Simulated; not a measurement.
Sn2Pt: equation of state with PBEsol

The system is Sn2Pt.

```
Pt Sn
1.0
     0.00000    3.21250    3.21250
     3.21250    0.00000    3.21250
     3.21250    3.21250    0.00000
Pt Sn
1 2
Direct
  0.00000 0.00000 0.00000
  0.75000 0.75000 0.75000
  0.25000 0.25000 0.25000
```

- Program: an electronic-structure code
- Task: equation of state
- Functional: PBEsol
- Potentials or basis: all-electron LAPW, scalar-relativistic
- Basis error allowed: 0.001 eV/atom
- k mesh: 7 × 7 × 7
- Occupations: fermi-dirac, width 0.05 eV
- Spin: no spin polarisation

| Quantity | Value |
| --- | --- |
| Equilibrium volume | 22.43 Å³/atom |
| Bulk modulus | 110 GPa |
| Pressure derivative of the bulk modulus | 4.9 |

Energy against volume, from the lowest point:
| volume (Å³/atom) | energy (meV/atom) |
| --- | --- |
| 20.776 | 48.55 |
| 21.218 | 24.96 |
| 21.660 | 9.56 |
| 22.102 | 1.51 |
| 22.544 | 0.00 |
| 22.986 | 4.31 |
| 23.428 | 13.77 |

All runs of the series together: 52 s on 2 threads of Arm Neoverse V2 (shared host).

The run has no spin-orbit coupling, so splittings on Pt are missing. Zero-point motion and thermal expansion aren't in these numbers.
